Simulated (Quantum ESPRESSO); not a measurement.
SrFeO3:

```
Sr Fe O
1.0
     3.82881    0.00000    0.00000
     0.00000    3.82881    0.00000
     0.00000    0.00000    3.82881
Sr Fe O
1 1 3
Direct
  0.00000 0.00000 0.00000
  0.50000 0.50000 0.50000
  0.50000 0.50000 0.00000
  0.50000 0.00000 0.50000
  0.00000 0.50000 0.50000
```

The cell is a database's computed one.

Base run:

- Program: Quantum ESPRESSO 7.5
- Functional: PBEsol
- Potentials or basis: GBRV 1.5 PBEsol
- Cutoff: 762 eV
- Density cutoff: 6095 eV
- k mesh: 5 × 5 × 5
- Occupations: fermi-dirac, width 0.05 eV
- Spin: collinear spin, ferromagnetic start
- Starting moments: [0.0, 3.0, 0.0, 0.0, 0.0] μB
- Hubbard terms: Fe d U = 4 eV

Its results: band gap on the k mesh none (metal or under the smearing width); pressure 1.6 GPa; net moment 4.00 μB per cell; site moments Sr +0.01; Fe +3.39; O +0.08 μB.

After a change of settings the same cell gave: band gap on the k mesh none (metal or under the smearing width); pressure -4.5 GPa; net moment 3.60 μB per cell; site moments Sr +0.01; Fe +2.77; O +0.16 μB. Which change was it?
A. hubbard terms from Fe d U = 4 eV to Fe d U = 1 eV
B. k mesh from 5 × 5 × 5 to 7 × 7 × 7; hubbard terms from Fe d U = 4 eV to none; hubbard projectors from atomic to none
C. hubbard terms from Fe d U = 4 eV to none

B.

Caveats: a cell with one magnetic atom can't hold antiferromagnetic order, which such compounds often take; some levels on the path didn't converge (some runs); semilocal functionals often make such compounds metallic where correlation or magnetic order opens a gap, which also shifts bond lengths (some runs).

Not every run made on this cell is shown here.

Wall-clock times with 5 atoms in the input: PBEsol single point, 80 s on 2 MPI ranks of AMD EPYC (Zen 3); PBEsol+U single point (7 runs), 74 s to 1.7 min each on 2 MPI ranks of AMD EPYC (Zen 3); PBEsol band structure, 88 s on 2 MPI ranks of Intel Xeon 6975P-C (Granite Rapids). Each time covers all that its run computed. The hosts were shared, so the times are rough.
